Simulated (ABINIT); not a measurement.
Input of an ABINIT 10.8.3 (patched build) run:

File run.abi:

```
pp_dirpath "./"
pseudos "Mo.upf, Ge.upf"

acell 3*1.0 Angstrom
rprim
    -1.6600964644     1.6600964644     4.0931896642
     1.6600964644    -1.6600964644     4.0931896642
     1.6600964644     1.6600964644    -4.0931896642
ntypat 2
znucl 42 32
natom 3
typat 1 2 2
xcart
     0.0000000000     0.0000000000     0.0000000000
     0.0000000000     0.0000000000     5.2339037690
     0.0000000000     0.0000000000    10.2361111140

ecut 40.0

kptopt 1
ngkpt 11 11 11
nshiftk 1
shiftk 0.0 0.0 0.0

ixc 11

nband 26
occopt 3
tsmear 0.05 eV

nstep 100
tolvrs 1.0e-10

iomode 3
prtwf 0
prtden 0
prteig 0
prtebands 0
enunit 2
```

Potentials or basis: PseudoDojo NC SR PBE v0.5 standard.

The run is started by

```bash
$ abinit run.abi > log 2>&1
```

Task: What does it give for the pressure?

Result: 4.2 GPa.

Task: Predict the band gap on the k mesh.

Result: None (metal or under the smearing width).

Stress tensor (GPa, compression positive):
```
3.41 0.00 0.00
0.00 3.41 0.00
0.00 0.00 5.75
```

Run time: the PBE single point behind this (3 atoms in its input) took 11 min on one thread of Arm Neoverse V2. The host was shared with other jobs, which can slow a run.
